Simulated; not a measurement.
Runs of the program on CuO (Tenorite). The structure is monoclinic, space group C2/c (No. 15). The conventional cell has a = 4.684 Å, b = 3.423 Å, c = 5.129 Å, α = 90.00°, β = 99.54°, γ = 90.00°. Around Cu (site symmetry -1) lie 4 O at 1.95 to 1.96 Å. O (site symmetry 2) has 4 Cu at 1.95 to 1.96 Å as nearest neighbours.

```tsv
level	share of exact exchange	gap on the mesh (eV)	pressure (GPa)	largest force (eV/Å)
HSE06 form with a typed share of exact exchange	0.1	none	3.4	0.27
HSE06 form with a typed share of exact exchange	0.15	none	2.3	0.27
HSE06 form with a typed share of exact exchange	0.5	none	(b)	0.23
HSE06 form with a typed share of exact exchange	0	none	5.8	0.26
HSE06 form with a typed share of exact exchange	0.35	none	(a)	0.26
HSE06	0.25	none	0.1	0.27
```

Alike in all rows: task single point; potentials or basis built-in PAW; no spin polarisation; cell as given; k mesh 6 × 6 × 3; cutoff (eV) 420; smearing fermi-dirac 0.05 eV; the mesh is coarse, so values aren't converged.

Task: Estimate the missing entries.

Result: (a) -2.0; (b) -5.1.

Caveats: all runs use coarse meshes; the run has no spin polarisation; the PAW data sets come from PBE, with cores solved anew for the run's functional, which leaves a small shift of forces and pressure (some runs); the thresholds are loose for stress (some runs); the PAW data sets were made with another functional, which shifts forces and pressure a little (some runs).

A gap of «none» marks a metal or a gap under the smearing width.

Runs at the PBE level aren't shown here.

Time and hardware: 6 timed runs behind this (inputs of 4 atoms) took 0.38 to 16 s of wall time each (median 12 s), on 2 threads of AMD EPYC 9R45 (Zen 5). Among them: HSE06 single point, 13 s. Launch command: `dft run input.yaml --threads 2 --pin off --max-ram 5632MiB --backend cpu --events-out ev --progress --plain --runs-dir out`. The hosts were shared with other jobs. The program was a development build.
